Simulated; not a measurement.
# LaN: the effect of functional

The system is LaN.

```xyz
4
Lattice="4.5459 0.0000 0.0000 0.0000 4.5459 0.0000 0.0000 0.0000 3.8298" Properties=species:S:1:pos:R:3 pbc="T T T"
La    0.0000    2.2730    2.8283
La    2.2730    0.0000    1.0014
N     0.0000    0.0000    0.0000
N     2.2730    2.2730    0.0000
```

The cell comes from a database or a generator and needn't be the stable form of this composition.

The cell isn't the ideal one: volume scaled by 1.06.

Alike in all runs:

| Quantity | Value |
| --- | --- |
| Program | unnamed code |
| Task | single point |
| Potentials or basis | built-in PAW |
| k mesh | 6 × 6 × 7 |
| Occupations | fermi-dirac, width 0.05 eV |
| Spin | no spin polarisation |

| functional | cutoff | gap on the mesh (eV) | pressure (GPa) | largest force (eV/Å) |
| --- | --- | --- | --- | --- |
| r2SCAN | 500 eV (not typed: the program's choice for these potentials) | ? | ? | ? |
| LDA | 420 eV (not typed: the program's choice for these potentials) | 1.41 | -11.7 | 0.86 |
| PBEsol | 420 eV (not typed: the program's choice for these potentials) | 1.44 | -9.3 | 0.76 |

Problem. What does the run with functional r2SCAN give?

Solution. gap on the mesh 1.99 eV; pressure -6.7 GPa; largest force 0.62 eV/Å.

Caveats: odd divisions of the mesh miss points on the zone boundary, where band edges often lie, so the gap on the mesh can be too wide; spin-orbit coupling is left out, which moves the levels of the heavy elements; the PAW data sets come from PBE, with cores solved anew for the run's functional, which leaves a small shift of forces and pressure; the magnetic or orbital state may not be the lowest (some runs).

A k mesh can miss the band edges.

Wall times with 4 atoms in the input: PBEsol single point, 5.3 s; LDA single point, 6.4 s; r2SCAN single point, 10 s. They ran on one thread of Intel Xeon at 2.3 GHz. Launch command: `dft run input.yaml --threads 1 --pin off --max-ram 3584MiB --backend cpu --events-out ev --progress --plain --runs-dir out`. This isn't a like-for-like benchmark. The hosts were shared with other jobs. The program was a development build.
